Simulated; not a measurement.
A sound run on YAs (Fm-3m), total moment held at 0.8 μB (DFT, PBE, PAW with the program's default frozen-core files, scalar-relativistic):

```yaml
crystal:
  lattice:
    - [0.0, 2.905, 2.905]
    - [2.905, 0.0, 2.905]
    - [2.905, 2.905, 0.0]
  atoms:
    - { symbol: "Y", position: [0.5, 0.5, 0.5], spin: 0.8 }
    - { symbol: As, position: [0.0, 0.0, 0.0] }
magnetization:
  spin_polarized: true
  initial_magnetization: 0.8
  spin_locking: { lock_magnetization: hard }
kpoints:
  mp_grid: { grid: [10, 10, 10] }
scf:
  occupations: { method: fermi_dirac, width: 0.05 }
  lower_state_search: "off"
hamiltonian:
  xc: pbe
  pseudopotentials: { kind: paw }
output:
  forces: true
  stress: true
  eigenvalues: true
```

It converged in 8 iterations. Site moments (μB): Y1 0.18, As2 0.25. Cell moment 0.80 μB. Pressure 0.84 GPa.

A copy of this input with one fault was run (output keys and an iteration cap apart), and the program printed:

```
Error: YAML parse error: error: line 6 column 3: unknown field `atomss`, expected one of checkpoint, saddle_side, structure_sha256, lattice, periodic, space_group, setting, atoms, reduce_to_primitive, conventional_axes, supercell, defects, symmetry, host
 --> <input>:6:3
  |
4 |     - [2.905, 0.0, 2.905]
5 |     - [2.905, 2.905, 0.0]
6 |   atomss:
  |   ^ unknown field `atomss`, expected one of checkpoint, saddle_side, structure_sha256, lattice, periodic, space_group, setting, atoms, reduce_to_primitive, conventional_axes, supercell, defects, symmetry, host
7 |     - { symbol: "Y", position: [0.5, 0.5, 0.5], spin: 0.8 }
8 |     - { symbol: As, position: [0.0, 0.0, 0.0] }
  |
```

What kind of fault is it?

It is a misspelt key:
```diff
-  atoms:
+  atomss:
+  max_iter: 75
```
